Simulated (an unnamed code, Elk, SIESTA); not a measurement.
# One calculation of Bi2Te3, 5 ways

```
CELL_PARAMETERS angstrom
2.19300 1.26613 10.16567
-2.19300 1.26613 10.16567
0.00000 -2.53226 10.16567
ATOMIC_POSITIONS crystal
Bi 0.60000 0.60000 0.60000
Bi 0.40000 0.40000 0.40000
Te 0.79050 0.79050 0.79050
Te 0.20950 0.20950 0.20950
Te 0.00000 0.00000 0.00000
```

Alike in all runs: task band structure; functional PBE; k mesh 7 × 7 × 7; occupations fermi-dirac, width 0.05 eV; no spin polarisation; no spin-orbit coupling. Pressure is positive in compression and, in plane waves, holds the error of the finite cutoff, which the unnamed code's Pulay term estimates and takes out. Gaps are the smaller of the mesh's and the band path's.

| program and potentials | plane-wave cutoff (eV) | notes | band gap (eV) | pressure (GPa) |
| --- | --- | --- | --- | --- |
| unnamed code, SPMS NC | 680 | 15.6 valence electrons an atom on average | ? | ? |
| unnamed code, unnamed-code PAW (files of its older set among them) | 640 | 18.8 valence electrons an atom on average | 0.29 | 1.94 |
| SIESTA, files PseudoDojo sr-pbe-0.4.1-standard, SZP (energy shift 0.02 Ry) | - | atomic basis; 15.6 valence electrons an atom on average | 0.27 | -0.89 |
| unnamed code, all-electron LAPW, scalar-relativistic | - | - | 0.29 | 1.92 |
| Elk, all-electron APW+lo | - | - | 0.28 | - |

Estimate from the other rows what the run with the unnamed code, SPMS NC gave.

Band gap 0.28 eV; pressure 1.98 GPa. Its pressure holds a Pulay term of +0.08 GPa. The other rows, which needn't bracket it: band gap 0.27 to 0.29; pressure -0.89 to 1.94.

Wall times with 5 atoms in the input: PBE band structure in the unnamed code (3 runs), 34 to 70 s each on 2 to 4 threads. They ran on various AMD EPYC, Arm Neoverse and Intel Xeon processors. Each time covers all that its run computed. The hosts were shared with other jobs. The unnamed code was a development build.
